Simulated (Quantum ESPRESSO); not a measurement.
The system is MgTe.

```xyz
2
Lattice="0.0000 2.9724 2.9724 2.9724 0.0000 2.9724 2.9724 2.9724 0.0000" Properties=species:S:1:pos:R:3 pbc="T T T"
Te    2.9724    2.9724    2.9724
Mg    0.0000    0.0000    0.0000
```

The cell comes from a database or a generator and needn't be the stable form of this composition.

| Quantity | Value |
| --- | --- |
| Program | Quantum ESPRESSO 7.5 |
| Task | single point |
| Functional | PBE |
| Potentials or basis | SSSP 1.3 efficiency PBE |
| Cutoff | 748 eV |
| Density cutoff | 5987 eV |
| k mesh | 8 × 8 × 8 |
| Occupations | fermi-dirac, width 0.05 eV |
| Spin | no spin polarisation |

On this cell: pressure 0.6 GPa; largest force zero by symmetry; band gap on the k mesh 0.37 eV, indirect (least direct gap 2.18 eV).

The same run follows on a disturbed copy (atoms moved at random, drawn with an rms of 0.05 Å):

```
Te Mg
1.0
     0.00000    2.97240    2.97240
     2.97240    0.00000    2.97240
     2.97240    2.97240    0.00000
Te Mg
1 1
Direct
  0.50177 0.50354 0.50143
  0.99776 0.99420 0.01661
```

Problem. What does the disturbed cell give?

Solution. The energy moves by +1.2 meV/atom; pressure 0.7 GPa; largest force 0.086 eV/Å; band gap on the k mesh 0.37 eV, indirect (least direct gap 2.17 eV).

Forces on the atoms (eV/Å):
```
Te   0.027  0.052 -0.063
Mg  -0.027 -0.052  0.063
```

Caveats: spin-orbit coupling is left out, which moves the levels of the heavy elements.

A k mesh can miss the band edges.

Of two timed runs behind this (PBE single point; inputs of 2 atoms), the shorter needed 16 s of wall time and the longer 99 s, on one thread of Arm Neoverse V1. Launch command: `OMP_NUM_THREADS=1 pw.x -in pw.in > pw.out`. The hosts were shared with other jobs, which can slow a run.
